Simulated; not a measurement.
# AgCl (Chlorargyrite) (Fm-3m): further runs

Runs on AgCl (Chlorargyrite). Level: LDA. Tasks: single point, equation of state.

All numbers are computed with an electronic-structure code; they aren't measurements. Logs are shortened: lines on timing, memory, paths and dates and some standing lists are left out, and cuts for length are marked.

### Step 1. The structure

Symmetry: Fm-3m, No. 225, cubic system. The conventional cell has a = 5.470 Å, b = 5.470 Å, c = 5.470 Å, α = 90.00°, β = 90.00°, γ = 90.00°. Ag (site symmetry m-3m) has 6 Cl at 2.73 Å as nearest neighbours. Cl (site symmetry m-3m) has 6 Ag at 2.73 Å as nearest neighbours.

### Step 2. Single point, LDA, 19.23 Å³/atom (volume scaled by 0.94)

Input file input.yaml:

```yaml
crystal:
  lattice:
    - [0.0, 2.6791680073, 2.6791680073]
    - [2.6791680073, 0.0, 2.6791680073]
    - [2.6791680073, 2.6791680073, 0.0]
  atoms:
    - { symbol: Ag, position: [0.0, 0.0, 0.0] }
    - { symbol: Cl, position: [0.5, 0.5, 0.5] }
hamiltonian:
  xc: lda
  pseudopotentials: { kind: paw }
kpoints:
  mp_grid: { grid: [7, 7, 7] }
scf:
  occupations: { method: fermi_dirac, width: 0.05 }
output:
  forces: true
  stress: true
  eigenvalues: true
```

Potentials or basis: built-in PAW.

Launch:

```bash
dft run input.yaml --threads 2 --pin off --max-ram 5632MiB --backend cpu --events-out ev --progress --plain --runs-dir out
```

The log of the run:

```text
Warning: RAYON_NUM_THREADS=2 ignored (pool sized by the plan → 2); use --threads N
Engine: dft, aarch64-unknown-linux-gnu
Pseudopotentials: kind: paw
Pseudopotential: Ag, paw, valence charge 19, recommended cutoff 420 eV (normal), Ag.paw
Pseudopotential: Cl, paw, valence charge 7, recommended cutoff 420 eV (normal), Cl.paw
Functional definition: SPW92
  exchange = slater_x
  correlation = pw_c
Crystal: 2 atoms, lattice volume = 38.462 Å³
Basis set: ecut = 420 eV, 749 PW (Γ)
Bands: 17, of which v1, the nominal top of the filled ones, is band 13 counted from 1 (12 counted from 0)
Symmetry: 48 space group operations
Space group: Fm-3m (ITA 225), of the structure as read, at distance tolerance 3.4e-5 Å
k-points: 20 of 343
Non-local potential: Ag, projectors of the file, l = 0: 3, l = 1: 2, l = 2: 2, l = 3: 1
Non-local potential: Cl, projectors of the file, l = 0: 2, l = 1: 2, l = 2: 2
PAW form: soft (Blöchl's): semilocal exchange-correlation on the pseudo side does not see the compensation charge
PAW frozen core: Ag, regenerated for the run's functional, and the local potential with it (the file was generated under x = pbe(κ = 0.804, μ = 0.2195149727645171), c = pbe(β = 0.06672455060314922))
PAW frozen core: Cl, regenerated for the run's functional, and the local potential with it (the file was generated under x = pbe(κ = 0.804, μ = 0.2195149727645171), c = pbe(β = 0.06672455060314922))
PAW one-centre angular grid: Ag, 590 points (default); XC on 64 Gauss nodes
PAW one-centre angular grid: Cl, 110 points (default); XC on 64 Gauss nodes
Initial density: superposition of atomic densities (neutral atoms: chi_scale 0, normalization atom), corrected by the library's trained network
Initial wavefunctions: pseudopotential atomic-orbital guess
Functional: x = slater, c = lda
SCF iter   1: F=—  HF=-8502.944367 eV  |F-HF|=—  |Δ(HF+E_count)|=         —  Δρ=1.24e-2  dr2=5.17e-2  ethr=1.77e-3  ⟨swp⟩=5.8  Hψ=1649  notcnv=0
preconditioner: auto → none  [insulator: Δε(μ)=0.576 eV  Ē_g=11.151 eV  σ=0.050 eV  W_gap=0.98  n_scr=14 (ndim 8)  ℏωp=25.4 eV  f_vac=0.019  D(μ)=0.00/eV (n_scr^D=0)  ε∞_Penn≈6.2]
SCF iter   2: F=—  HF=-8502.929444 eV  |F-HF|=—  |Δ(HF+E_count)|=   1.49e-2  Δρ=5.03e-3  dr2=5.13e-3  ethr=1.99e-4  ⟨swp⟩=2.2  Hψ=742  notcnv=0
SCF iter   3: F=—  HF=-8502.927901 eV  |F-HF|=—  |Δ(HF+E_count)|=   1.54e-3  Δρ=2.13e-3  dr2=8.73e-4  ethr=1.97e-5  ⟨swp⟩=2.1  Hψ=601  notcnv=0
SCF iter   4: F=—  HF=-8502.927683 eV  |F-HF|=—  |Δ(HF+E_count)|=   2.18e-4  Δρ=7.97e-4  dr2=1.37e-4  ethr=3.36e-6  ⟨swp⟩=2.1  Hψ=458  notcnv=0
SCF iter   5: F=—  HF=-8502.927638 eV  |F-HF|=—  |Δ(HF+E_count)|=   4.53e-5  Δρ=1.01e-4  dr2=1.93e-6  ethr=5.26e-7  ⟨swp⟩=1.9  Hψ=450  notcnv=0
SCF iter   6: F=—  HF=-8502.927619 eV  |F-HF|=—  |Δ(HF+E_count)|=   1.90e-5  Δρ=9.35e-6  dr2=2.48e-8  ethr=3.85e-10  ⟨swp⟩=3.2  Hψ=1428  notcnv=0
SCF iter   7: F=-8502.927619 eV  HF=-8502.927619 eV  |F-HF|=1.46e-11  |Δ(HF+E_count)|=   6.63e-9  Δρ=8.06e-7  dr2=1.00e-10  ethr=9.54e-11  ⟨swp⟩=2.0  Hψ=1123  notcnv=0
SCF 1 converged in 7 iterations: F = -8502.927619 eV  dr2 = 1.00e-10
SCF converged after 7 iterations
Free energy (F): -8502.927619 eV
Harris-Foulkes:  -8502.927619 eV  (|F-HF|=1.46e-11)
Internal energy: -8502.927598 eV  (E = F + TS)
E sigma→0 (E₀):  -8502.927609 eV
Entropy (-TS):   -0.000021 eV (-0.011 meV/atom)
Fermi energy:    10.004976 eV
--- Per-component energies (eV) ---
  E_band       = -330.050802
  E_kinetic    = 690.293970
  E_local      = -3054.583973  (includes V_loc(G=0)·N_el)
  E_nonlocal   = 120.649487
  E_hartree    = 1342.042880
  E_xc         = -288.191703
  E_vxc        = -354.229190  (∫ρ·V_xc dr)
  E_paw        = -4398.748761  (= ΣΔE_a)
  E_vpaw       = -416.267409  (= ΣTr[D̂ρ^β])
  E_aug_tail   = 0.000369  (compensation charges beyond the density's cutoff)
  E_ewald      = -2915.305167
  E_core_change = 0.915299  (= ΣΔE_core)
  E_smearing   = -0.000021  (= −TS)
  E_closure    = 0.000000  (closes the sum)
  Σ components = -8502.927619   (vs F -8502.927619, Δ=0.00e0)
--- Forces (eV/Å), atoms counted from 1 ---
  atom   1  Ag    -0.00000000     0.00000000     0.00000000
  atom   2  Cl     0.00000000     0.00000000    -0.00000000
  max |Σ_I F_I| component: 2.70e-30 eV/Å
--- Stress (GPa, compression-positive) ---
       -0.156296       0.000000      -0.000000
        0.000000      -0.156296       0.000000
        0.000000       0.000000      -0.156296
  P = ⅓ Tr σ = -0.1563 GPa (-1.563 kbar)
--- Band table (eV; the first three rows and the last of 20) ---
  k-point 0: bands = ["-80.3221", "-43.9186", "-43.9186", "-43.9186", "-6.1690", "6.6601", "6.6601", "6.6601", "6.7059", "6.7059", "6.9077", "6.9077", "6.9077", "10.2771", "20.1590", "20.1590", "20.1590"]
  k-point 1: bands = ["-80.3220", "-43.9196", "-43.9187", "-43.9187", "-6.0622", "5.7073", "5.8412", "5.8412", "6.7506", "6.7506", "7.0608", "7.8893", "7.8893", "11.2800", "18.5185", "19.7248", "19.7248"]
  k-point 2: bands = ["-80.3220", "-43.9218", "-43.9191", "-43.9191", "-5.8058", "4.3613", "5.1386", "5.1386", "6.9523", "6.9523", "7.2752", "8.8959", "8.8959", "12.8034", "16.8593", "18.1106", "18.1106"]
  k-point 19: bands = ["-80.3218", "-43.9222", "-43.9219", "-43.9204", "-5.4949", "4.4973", "4.7661", "4.9725", "7.0440", "7.2113", "7.4136", "7.5709", "8.3355", "13.6887", "16.5660", "17.4073", "18.2120"]
```

Run time: 0.68 s. Hardware: 2 threads of Arm Neoverse V1, shared host; peak memory 0.27 GiB.

What came out:

* Free energy: -8502.9276 eV
* Pressure: -0.2 GPa
* Band gap on the k mesh: 0.72 eV, indirect (least direct gap 3.37 eV)

Caveat: odd divisions of the mesh miss points on the zone boundary, where band edges often lie, so the gap on the mesh can be too wide; the PAW data sets come from PBE, with cores solved anew for the run's functional, which leaves a small shift of forces and pressure.

### Step 3. Single point, LDA, 19.64 Å³/atom (volume scaled by 0.96)

Changes to input.yaml since step 2:

```diff
@@ -2,5 +2,5 @@
   lattice:
-    - [0.0, 2.6791680073, 2.6791680073]
-    - [2.6791680073, 0.0, 2.6791680073]
-    - [2.6791680073, 2.6791680073, 0.0]
+    - [0.0, 2.6980360093, 2.6980360093]
+    - [2.6980360093, 0.0, 2.6980360093]
+    - [2.6980360093, 2.6980360093, 0.0]
   atoms:
@@ -19 +19,5 @@
   eigenvalues: true
+  write_density: true
+  write_potential: true
+  elf: true
+  volumetric_format: npy
```

Potentials or basis: built-in PAW.

Launch:

```bash
dft run input.yaml --threads 2 --pin off --max-ram 5632MiB --backend cpu --events-out ev --progress --plain --runs-dir out
```

Wall time 0.88 s (2 threads of Arm Neoverse V1, shared host); peak memory 0.28 GiB.

Results (log left out):

- Free energy: -8502.9232 eV
- Pressure: -1.5 GPa
- Band gap on the k mesh: 0.71 eV, indirect (least direct gap 3.27 eV)

Caveat: odd divisions of the mesh miss points on the zone boundary, where band edges often lie, so the gap on the mesh can be too wide; the PAW data sets come from PBE, with cores solved anew for the run's functional, which leaves a small shift of forces and pressure.

### Step 4. Single point, LDA, 20.05 Å³/atom (volume scaled by 0.98)

Changes to input.yaml since step 3:

```diff
@@ -2,5 +2,5 @@
   lattice:
-    - [0.0, 2.6980360093, 2.6980360093]
-    - [2.6980360093, 0.0, 2.6980360093]
-    - [2.6980360093, 2.6980360093, 0.0]
+    - [0.0, 2.7166437422, 2.7166437422]
+    - [2.7166437422, 0.0, 2.7166437422]
+    - [2.7166437422, 2.7166437422, 0.0]
   atoms:
```

Launch:

```bash
dft run input.yaml --threads 2 --pin off --max-ram 5632MiB --backend cpu --events-out ev --progress --plain --runs-dir out
```

Run time: 1.4 s. Hardware: 2 threads of Arm Neoverse V1, shared host; peak memory 0.28 GiB.

It converged, with:

```yaml
Free_energy: -8502.9123 eV
Pressure: -2.7 GPa
Band_gap_on_the_k_mesh: 0.70 eV, indirect (least direct gap 3.18 eV)
```

Caveat: odd divisions of the mesh miss points on the zone boundary, where band edges often lie, so the gap on the mesh can be too wide; the PAW data sets come from PBE, with cores solved anew for the run's functional, which leaves a small shift of forces and pressure.

### Step 5. Single point, LDA, 20.46 Å³/atom

Input file input.yaml:

```yaml
crystal:
  lattice:
    - [0.0, 2.735, 2.735]
    - [2.735, 0.0, 2.735]
    - [2.735, 2.735, 0.0]
  atoms:
    - { symbol: Ag, position: [0.0, 0.0, 0.0] }
    - { symbol: Cl, position: [0.5, 0.5, 0.5] }
hamiltonian:
  xc: lda
  pseudopotentials: { kind: paw }
kpoints:
  mp_grid: { grid: [7, 7, 7] }
scf:
  occupations: { method: fermi_dirac, width: 0.05 }
output:
  forces: true
  stress: true
  eigenvalues: true
```

Launch:

```bash
dft run input.yaml --threads 2 --pin off --max-ram 5632MiB --backend cpu --events-out ev --progress --plain --runs-dir out
```

Wall time 0.71 s (2 threads of Arm Neoverse V1, shared host); peak memory 0.28 GiB.

It converged, with:

* Free energy: -8502.8957 eV
* Pressure: -3.8 GPa
* Band gap on the k mesh: 0.70 eV, indirect (least direct gap 3.09 eV)

Caveat: odd divisions of the mesh miss points on the zone boundary, where band edges often lie, so the gap on the mesh can be too wide; the PAW data sets come from PBE, with cores solved anew for the run's functional, which leaves a small shift of forces and pressure.

### Step 6. Single point, LDA, 20.87 Å³/atom (volume scaled by 1.02)

Changes to input.yaml since step 5:

```diff
@@ -2,5 +2,5 @@
   lattice:
-    - [0.0, 2.735, 2.735]
-    - [2.735, 0.0, 2.735]
-    - [2.735, 2.735, 0.0]
+    - [0.0, 2.7531131106, 2.7531131106]
+    - [2.7531131106, 0.0, 2.7531131106]
+    - [2.7531131106, 2.7531131106, 0.0]
   atoms:
```

Potentials or basis: built-in PAW.

Launch:

```bash
dft run input.yaml --threads 2 --pin off --max-ram 5632MiB --backend cpu --events-out ev --progress --plain --runs-dir out
```

It took 0.71 s on 2 threads of Arm Neoverse V1, shared host; peak memory 0.28 GiB.

It converged, with:

```yaml
Free_energy: -8502.8741 eV
Pressure: -4.7 GPa
Band_gap_on_the_k_mesh: 0.69 eV, indirect (least direct gap 3.01 eV)
```

Caveat: odd divisions of the mesh miss points on the zone boundary, where band edges often lie, so the gap on the mesh can be too wide; the PAW data sets come from PBE, with cores solved anew for the run's functional, which leaves a small shift of forces and pressure.

### Step 7. Single point, LDA, 21.28 Å³/atom (volume scaled by 1.04)

Changes to input.yaml since step 6:

```diff
@@ -2,5 +2,5 @@
   lattice:
-    - [0.0, 2.7531131106, 2.7531131106]
-    - [2.7531131106, 0.0, 2.7531131106]
-    - [2.7531131106, 2.7531131106, 0.0]
+    - [0.0, 2.7709909694, 2.7709909694]
+    - [2.7709909694, 0.0, 2.7709909694]
+    - [2.7709909694, 2.7709909694, 0.0]
   atoms:
```

Launch:

```bash
dft run input.yaml --threads 2 --pin off --max-ram 5632MiB --backend cpu --events-out ev --progress --plain --runs-dir out
```

Run time: 0.72 s. Hardware: 2 threads of Arm Neoverse V1, shared host; peak memory 0.28 GiB.

The run converged. Its results:

| Quantity | Value |
| --- | --- |
| Free energy | -8502.8481 eV |
| Pressure | -5.5 GPa |
| Band gap on the k mesh | 0.69 eV, indirect (least direct gap 2.93 eV) |

Caveat: odd divisions of the mesh miss points on the zone boundary, where band edges often lie, so the gap on the mesh can be too wide; the PAW data sets come from PBE, with cores solved anew for the run's functional, which leaves a small shift of forces and pressure.

### Step 8. Single point, LDA, 21.69 Å³/atom (volume scaled by 1.06)

Changes to input.yaml since step 7:

```diff
@@ -2,5 +2,5 @@
   lattice:
-    - [0.0, 2.7709909694, 2.7709909694]
-    - [2.7709909694, 0.0, 2.7709909694]
-    - [2.7709909694, 2.7709909694, 0.0]
+    - [0.0, 2.7886410693, 2.7886410693]
+    - [2.7886410693, 0.0, 2.7886410693]
+    - [2.7886410693, 2.7886410693, 0.0]
   atoms:
```

Launch:

```bash
dft run input.yaml --threads 2 --pin off --max-ram 5632MiB --backend cpu --events-out ev --progress --plain --runs-dir out
```

It took 0.73 s on 2 threads of Arm Neoverse V1, shared host; peak memory 0.28 GiB.

Results (log left out):

```yaml
Free_energy: -8502.8182 eV
Pressure: -6.2 GPa
Band_gap_on_the_k_mesh: 0.69 eV, indirect (least direct gap 2.85 eV)
```

Caveat: odd divisions of the mesh miss points on the zone boundary, where band edges often lie, so the gap on the mesh can be too wide; the PAW data sets come from PBE, with cores solved anew for the run's functional, which leaves a small shift of forces and pressure.

### Step 9. Equation of state, LDA

Potentials or basis: built-in PAW.

No new run: the results of the series are fitted here.

Results:

```
Equilibrium volume : 19.19 Å³/atom (rough: see the caveat)
Bulk modulus       : 69 GPa (rough)
```

Energy against volume, from the lowest point:
```tsv
volume (Å³/atom)	energy (meV/atom)
19.231	0.00
19.640	2.19
20.049	7.64
20.458	15.95
20.868	26.77
21.277	39.78
21.686	54.69
```

Caveat: the minimum lies near or beyond the end of the volumes run.
